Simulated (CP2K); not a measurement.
# BaBrF (P4/nmm) in CP2K: settings compared, part 2 of 3

CP2K 2026.2. The steps go on from the part before.

**3. Band structure, LDA**

Input file babrf_bands.inp:

```
&GLOBAL
  PROJECT babrf_bands
  RUN_TYPE ENERGY_FORCE
  PRINT_LEVEL LOW
&END GLOBAL
&FORCE_EVAL
  METHOD QS
  STRESS_TENSOR ANALYTICAL
  &DFT
    BASIS_SET_FILE_NAME BASIS_MOLOPT_UZH
    POTENTIAL_FILE_NAME GTH_POTENTIALS
    &MGRID
      CUTOFF 750
      REL_CUTOFF 60
      NGRIDS 5
    &END MGRID
    &QS
      METHOD GPW
      EPS_DEFAULT 1.0E-10
    &END QS
    &KPOINTS
      SCHEME MONKHORST-PACK 6 6 4
      GAMMA_CENTERED T
      SYMMETRY T
      SYMMETRY_BACKEND SPGLIB
    &END KPOINTS
    &SCF
      SCF_GUESS ATOMIC
      EPS_SCF 1.0E-6
      MAX_SCF 100
      ADDED_MOS 18
      CHOLESKY OFF
      EPS_EIGVAL 1.0E-7
      &DIAGONALIZATION ON
        ALGORITHM STANDARD
      &END DIAGONALIZATION
      &MIXING ON
        METHOD BROYDEN_MIXING
        ALPHA 0.4
        BETA 1.5
        NBUFFER 8
      &END MIXING
      &SMEAR ON
        METHOD FERMI_DIRAC
        ELECTRONIC_TEMPERATURE 580.23
      &END SMEAR
    &END SCF
    &XC
      &XC_FUNCTIONAL
        &LDA_X
        &END LDA_X
        &LDA_C_PW
        &END LDA_C_PW
      &END XC_FUNCTIONAL
    &END XC
    &PRINT
      &KPOINTS ON
      &END KPOINTS
      &MULLIKEN ON
      &END MULLIKEN
      &MO ON
        ENERGIES T
        OCCUPATION_NUMBERS T
        &EACH
          QS_SCF 0
        &END EACH
        ADD_LAST NUMERIC
      &END MO
      &LOWDIN ON
      &END LOWDIN
      &HIRSHFELD ON
        SHAPE_FUNCTION DENSITY
      &END HIRSHFELD
      &BAND_STRUCTURE
        FILE_NAME bands.bs
        ADDED_MOS 2
        &KPOINT_SET
          UNITS B_VECTOR
          NPOINTS 6
          SPECIAL_POINT GAMMA 0.00000000 0.00000000 0.00000000
          SPECIAL_POINT X 0.00000000 0.50000000 0.00000000
          SPECIAL_POINT M 0.50000000 0.50000000 0.00000000
          SPECIAL_POINT GAMMA 0.00000000 0.00000000 0.00000000
          SPECIAL_POINT Z 0.00000000 0.00000000 0.50000000
          SPECIAL_POINT R 0.00000000 0.50000000 0.50000000
          SPECIAL_POINT A 0.50000000 0.50000000 0.50000000
          SPECIAL_POINT Z 0.00000000 0.00000000 0.50000000
        &END KPOINT_SET
        &KPOINT_SET
          UNITS B_VECTOR
          NPOINTS 6
          SPECIAL_POINT X 0.00000000 0.50000000 0.00000000
          SPECIAL_POINT R 0.00000000 0.50000000 0.50000000
        &END KPOINT_SET
        &KPOINT_SET
          UNITS B_VECTOR
          NPOINTS 6
          SPECIAL_POINT M 0.50000000 0.50000000 0.00000000
          SPECIAL_POINT A 0.50000000 0.50000000 0.50000000
        &END KPOINT_SET
      &END BAND_STRUCTURE
    &END PRINT
  &END DFT
  &SUBSYS
    &CELL
      A 4.5080000000 0.0000000000 0.0000000000
      B 0.0000000000 4.5080000000 0.0000000000
      C 0.0000000000 0.0000000000 7.4410000000
      PERIODIC XYZ
    &END CELL
    &COORD
      Ba  0.0000000000 2.2540000000 6.0190249000
      Ba  2.2540000000 0.0000000000 1.4219751000
      Br  0.0000000000 2.2540000000 2.6065823000
      Br  2.2540000000 0.0000000000 4.8344177000
      F   2.2540000000 2.2540000000 0.0000000000
      F   0.0000000000 0.0000000000 0.0000000000
    &END COORD
    &KIND Ba
      BASIS_SET TZVP-MOLOPT-PBE-GTH-q10
      POTENTIAL GTH-PADE-q10
    &END KIND
    &KIND Br
      BASIS_SET TZVP-MOLOPT-PBE-GTH-q7
      POTENTIAL GTH-PADE-q7
    &END KIND
    &KIND F
      BASIS_SET TZVP-MOLOPT-PBE-GTH-q7
      POTENTIAL GTH-PADE-q7
    &END KIND
    &PRINT
      &ATOMIC_COORDINATES ON
      &END ATOMIC_COORDINATES
      &CELL ON
      &END CELL
    &END PRINT
  &END SUBSYS
  &PRINT
    &FORCES ON
    &END FORCES
    &STRESS_TENSOR ON
    &END STRESS_TENSOR
  &END PRINT
&END FORCE_EVAL
```

Potentials or basis: GTH_POTENTIALS Ba GTH-PADE-q10, Br GTH-PADE-q7, F GTH-PADE-q7; TZVP-MOLOPT-PBE-GTH basis.

Run with:

```
OMP_NUM_THREADS=1 mpirun -n 4 cp2k.psmp -i babrf_bands.inp -o babrf_bands.out
```

It took 45 s on 4 MPI ranks of Arm Neoverse N1, shared host.

The run converged. Its results:

```yaml
Free_energy: -3457.7233 eV
Pressure: -3.0 GPa
Largest_force: 0.146 eV/Å
Band_gap_along_the_path: 4.71 eV, direct
Mulliken_charges: Ba +1.11; Br -0.43; F -0.68 e
Hirshfeld_charges: Ba +0.29; Br -0.04; F -0.26 e
```

Forces on the atoms (eV/Å):
```
Ba   0.000  0.000  0.146
Ba   0.000  0.000 -0.146
Br   0.000  0.000 -0.033
Br   0.000  0.000  0.033
F    0.000  0.000  0.000
F    0.000  0.000  0.000
```

Stress tensor (GPa, compression positive):
```
-3.01  0.00  0.00
 0.00 -3.01  0.00
 0.00  0.00 -2.83
```

Levels at the corners of the path, in eV from the valence-band top:
```
point  band 21  band 22  band 23  band 24  band 25  band 26  band 27  band 28
    Γ    -0.82    -0.05     0.00     0.00     4.71     4.99     5.89     6.30
    X    -0.70    -0.70    -0.34    -0.34     5.71     5.71     6.17     6.17
    M    -0.68    -0.68    -0.34    -0.34     6.04     6.04     6.65     6.65
    Γ    -0.82    -0.05     0.00     0.00     4.71     4.99     5.89     6.30
    Z    -0.72    -0.60    -0.06    -0.06     5.24     5.53     6.04     6.44
    R    -0.66    -0.66    -0.31    -0.31     5.96     5.96     6.98     6.98
    A    -0.64    -0.64    -0.33    -0.33     6.72     6.72     6.93     6.93
    Z    -0.72    -0.60    -0.06    -0.06     5.24     5.53     6.04     6.44
    X    -0.70    -0.70    -0.34    -0.34     5.71     5.71     6.17     6.17
    R    -0.66    -0.66    -0.31    -0.31     5.96     5.96     6.98     6.98
    M    -0.68    -0.68    -0.34    -0.34     6.04     6.04     6.65     6.65
    A    -0.64    -0.64    -0.33    -0.33     6.72     6.72     6.93     6.93
```

Caveat: Mulliken charges move with the basis; spin-orbit coupling is left out, which moves the levels of the heavy elements; the basis of atomic orbitals isn't converged, which shifts pressures, moduli and gaps.

**4. Band structure, r2SCAN**

Input file babrf_bands.inp:

```
&GLOBAL
  PROJECT babrf_bands
  RUN_TYPE ENERGY_FORCE
  PRINT_LEVEL LOW
&END GLOBAL
&FORCE_EVAL
  METHOD QS
  STRESS_TENSOR ANALYTICAL
  &DFT
    BASIS_SET_FILE_NAME BASIS_MOLOPT_UZH
    POTENTIAL_FILE_NAME POTENTIAL_UZH
    &MGRID
      CUTOFF 1100
      REL_CUTOFF 60
      NGRIDS 4
    &END MGRID
    &QS
      METHOD GPW
      EPS_DEFAULT 1.0E-9
    &END QS
    &KPOINTS
      SCHEME MONKHORST-PACK 6 6 4
      GAMMA_CENTERED T
      SYMMETRY T
      SYMMETRY_BACKEND SPGLIB
    &END KPOINTS
    &SCF
      SCF_GUESS ATOMIC
      EPS_SCF 1.0E-6
      MAX_SCF 100
      ADDED_MOS 18
      CHOLESKY OFF
      EPS_EIGVAL 1.0E-7
      &DIAGONALIZATION ON
        ALGORITHM STANDARD
      &END DIAGONALIZATION
      &MIXING ON
        METHOD BROYDEN_MIXING
        ALPHA 0.4
        BETA 1.5
        NBUFFER 8
      &END MIXING
      &SMEAR ON
        METHOD FERMI_DIRAC
        ELECTRONIC_TEMPERATURE [K] 116.045
      &END SMEAR
    &END SCF
    &XC
      &XC_FUNCTIONAL
        &MGGA_X_R2SCAN
        &END MGGA_X_R2SCAN
        &MGGA_C_R2SCAN
        &END MGGA_C_R2SCAN
      &END XC_FUNCTIONAL
    &END XC
    &PRINT
      &KPOINTS ON
      &END KPOINTS
      &MULLIKEN ON
      &END MULLIKEN
      &MO ON
        ENERGIES T
        OCCUPATION_NUMBERS T
        &EACH
          QS_SCF 0
        &END EACH
        ADD_LAST NUMERIC
      &END MO
      &BAND_STRUCTURE
        FILE_NAME bands.bs
        ADDED_MOS 2
        &KPOINT_SET
          UNITS B_VECTOR
          NPOINTS 8
          SPECIAL_POINT GAMMA 0.00000000 0.00000000 0.00000000
          SPECIAL_POINT X 0.00000000 0.50000000 0.00000000
          SPECIAL_POINT M 0.50000000 0.50000000 0.00000000
          SPECIAL_POINT GAMMA 0.00000000 0.00000000 0.00000000
          SPECIAL_POINT Z 0.00000000 0.00000000 0.50000000
          SPECIAL_POINT R 0.00000000 0.50000000 0.50000000
          SPECIAL_POINT A 0.50000000 0.50000000 0.50000000
          SPECIAL_POINT Z 0.00000000 0.00000000 0.50000000
        &END KPOINT_SET
        &KPOINT_SET
          UNITS B_VECTOR
          NPOINTS 8
          SPECIAL_POINT X 0.00000000 0.50000000 0.00000000
          SPECIAL_POINT R 0.00000000 0.50000000 0.50000000
        &END KPOINT_SET
        &KPOINT_SET
          UNITS B_VECTOR
          NPOINTS 8
          SPECIAL_POINT M 0.50000000 0.50000000 0.00000000
          SPECIAL_POINT A 0.50000000 0.50000000 0.50000000
        &END KPOINT_SET
      &END BAND_STRUCTURE
    &END PRINT
  &END DFT
  &SUBSYS
    &CELL
      ABC 4.5080000000 4.5080000000 7.4410000000
      ALPHA_BETA_GAMMA 90.0000000000 90.0000000000 90.0000000000
      PERIODIC XYZ
    &END CELL
    &COORD
      SCALED
      Ba  0.0000000000 0.5000000000 0.8089000000
      Ba  0.5000000000 0.0000000000 0.1911000000
      Br  0.0000000000 0.5000000000 0.3503000000
      Br  0.5000000000 0.0000000000 0.6497000000
      F   0.5000000000 0.5000000000 0.0000000000
      F   0.0000000000 0.0000000000 0.0000000000
    &END COORD
    &KIND Ba
      BASIS_SET TZVP-MOLOPT-SCAN-GTH-q10
      POTENTIAL GTH-SCAN-q10
    &END KIND
    &KIND Br
      BASIS_SET TZVP-MOLOPT-SCAN-GTH-q7
      POTENTIAL GTH-SCAN-q7
    &END KIND
    &KIND F
      BASIS_SET TZVP-MOLOPT-SCAN-GTH-q7
      POTENTIAL GTH-SCAN-q7
    &END KIND
    &PRINT
      &ATOMIC_COORDINATES ON
      &END ATOMIC_COORDINATES
      &CELL ON
      &END CELL
      &SYMMETRY ON
      &END SYMMETRY
    &END PRINT
  &END SUBSYS
  &PRINT
    &FORCES ON
    &END FORCES
    &STRESS_TENSOR ON
    &END STRESS_TENSOR
  &END PRINT
&END FORCE_EVAL
```

Potentials or basis: POTENTIAL_UZH Ba GTH-SCAN-q10, Br GTH-SCAN-q7, F GTH-SCAN-q7; TZVP-MOLOPT-SCAN-GTH basis.

Run with:

```
OMP_NUM_THREADS=1 mpirun -n 4 cp2k.psmp -i babrf_bands.inp -o babrf_bands.out
```

Run time: 2.4 min. Hardware: 4 MPI ranks of Arm Neoverse N1, shared host.

It converged, with:

- Free energy: -3449.1611 eV
- Pressure: 1.7 GPa
- Largest force: 0.161 eV/Å
- Band gap along the path: 6.07 eV, direct
- Mulliken charges: Ba +1.48; Br -0.70; F -0.78 e

Forces in eV/Å, atoms in the order of the input:
```
Ba   0.000  0.000 -0.161
Ba   0.000  0.000  0.161
Br   0.000  0.000 -0.008
Br   0.000  0.000  0.008
F   -0.003  0.010 -0.003
F   -0.010  0.002 -0.006
```

Stress tensor (GPa, compression positive):
```
1.82 0.00 0.00
0.00 1.82 0.00
0.00 0.00 1.35
```

Levels at the corners of the path, in eV from the valence-band top:
| point | band 22 | band 23 | band 24 | band 25 | band 26 | band 27 |
| --- | --- | --- | --- | --- | --- | --- |
| Γ | -0.04 | 0.00 | 0.00 | 6.07 | 6.15 | 6.84 |
| X | -0.67 | -0.31 | -0.31 | 6.67 | 6.67 | 7.19 |
| M | -0.65 | -0.32 | -0.32 | 6.93 | 6.93 | 7.67 |
| Γ | -0.04 | 0.00 | 0.00 | 6.07 | 6.15 | 6.84 |
| Z | -0.53 | -0.05 | -0.05 | 6.43 | 7.11 | 7.20 |
| R | -0.64 | -0.29 | -0.29 | 6.91 | 6.91 | 7.90 |
| A | -0.62 | -0.31 | -0.31 | 7.71 | 7.71 | 7.84 |
| Z | -0.53 | -0.05 | -0.05 | 6.43 | 7.11 | 7.20 |
| X | -0.67 | -0.31 | -0.31 | 6.67 | 6.67 | 7.19 |
| R | -0.64 | -0.29 | -0.29 | 6.91 | 6.91 | 7.90 |
| M | -0.65 | -0.32 | -0.32 | 6.93 | 6.93 | 7.67 |
| A | -0.62 | -0.31 | -0.31 | 7.71 | 7.71 | 7.84 |

Caveat: Mulliken charges move with the basis; spin-orbit coupling is left out, which moves the levels of the heavy elements; the basis of atomic orbitals isn't converged, which shifts pressures, moduli and gaps.

[end of part 2 of 3]
